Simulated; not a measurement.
YN:

```
Y N
1.0
     0.00000    2.43850    2.43850
     2.43850    0.00000    2.43850
     2.43850    2.43850    0.00000
Y N
1 1
Direct
  0.00000 0.00000 0.00000
  0.50000 0.50000 0.50000
```

Base run:

| Property | Result |
| --- | --- |
| Program | unnamed code |
| Functional | PBE |
| Potentials or basis | all-electron LAPW, scalar-relativistic |
| Cutoff | 246 eV |
| Density cutoff | 982 eV |
| Basis error allowed | 0.001 eV/atom |
| k mesh | 9 × 9 × 9 |
| Occupations | fermi-dirac, width 0.05 eV |
| Spin | no spin polarisation |

Its results: band gap on the k mesh 0.24 eV, indirect (least direct gap 0.64 eV); pressure 3.0 GPa.

After a change of settings the same cell gave: band gap on the k mesh 0.15 eV, indirect (least direct gap 0.55 eV); pressure -5.9 GPa. Which change was it?
A. functional from PBE to PBEsol
B. functional from PBE to r2SCAN
C. functional from PBE to LDA
D. potentials or basis from all-electron LAPW, scalar-relativistic to all-electron PAW datasets made for the crystal; k mesh from 9 × 9 × 9 to 6 × 6 × 6

C.

LDA binds more tightly than PBE, so the same cell stands under less pressure.

Caveats: an odd mesh through Γ misses points on the zone boundary, where band edges often lie (some runs).

Not every run made on this cell is shown here.

Wall times with 2 atoms in the input: PBE single point (2 runs), 2.8 to 6.3 s each; PBEsol band structure, 11 s; LDA band structure, 12 s; r2SCAN band structure, 13 s. They ran on one thread of various AMD EPYC, Arm Neoverse and Intel Xeon processors. The times give a sense of scale, and aren't a controlled comparison. The hosts were shared, so the times are rough. The program was a development build.
